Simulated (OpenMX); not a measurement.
Runs of OpenMX 3.8.5 on NbC (Niobocarbide). The structure is cubic, space group Fm-3m (No. 225). Conventional cell: a = 4.469 Å, b = 4.469 Å, c = 4.469 Å, α = 90.00°, β = 90.00°, γ = 90.00°. Nb (site symmetry m-3m) is surrounded by 6 C at 2.23 Å. Around C (site symmetry m-3m) lie 6 Nb at 2.23 Å. 

```tsv
level	potentials or basis	spin	U	k mesh	hubbard projector	start of the occupations	spin constraint	hubbard shell	mixing scheme	pressure (GPa)	moment (μB)
PBE+D2+U	OpenMX 2013 PBE set, Nb7.0-s3p2d2, C6.0-s2p2d1, grid cutoff 400 Ry	non-collinear, random start, moments held on the sites, SOC	Nb U = 1 eV	7 × 7 × 7	dual	orbital polarisation	directions and sizes	Nb d	rmm-diis	-	0.04
PBE	OpenMX 2013 PBE set, Nb7.0-s3p2d2f1, C6.0-s3p2d2, grid cutoff 400 Ry	off	-	11 × 11 × 11	-	-	-	-	rmm-diisk	3.7	-
PBE	OpenMX 2013 PBE set, Nb7.0-s3p2d2, C6.0-s2p2d1, grid cutoff 400 Ry	off	-	11 × 11 × 11	-	-	-	-	rmm-diisk	6.9	-
PBE	OpenMX 2013 PBE set, Nb7.0-s3p2d2, C6.0-s2p2d1, grid cutoff 400 Ry	non-collinear, zero start, SOC	-	7 × 7 × 7	-	-	-	-	rmm-diisk	-	(a)
```

Alike in all rows: task band structure; cell as given; smearing fermi-dirac 0.05 eV.

**Question.** Estimate the missing entries.

**Answer.** (a) 0.00.

Caveats: the basis of atomic orbitals isn't converged, which shifts pressures, moduli and gaps; total energies with and without spin-orbit coupling shouldn't be compared in this program (some runs); U acts on the first radial function of the shell alone, so its value doesn't carry over to other programs (some runs); pairwise dispersion overbinds metals, which lowers pressure and volume (some runs); the U is typed as a test and isn't derived for this compound (some runs).

Wall-clock times with 2 atoms in the input: PBE band structure (2 runs), 7.5 to 8.6 min each; PBE+D2+U band structure with spin-orbit coupling, 8.6 min; PBE band structure with spin-orbit coupling, 11 min. They ran on one thread of various Intel Xeon processors. Launch command: `openmx NbC.dat -nt 1 > NbC.std`. This isn't a like-for-like benchmark. The hosts were shared with other jobs, which can slow a run.
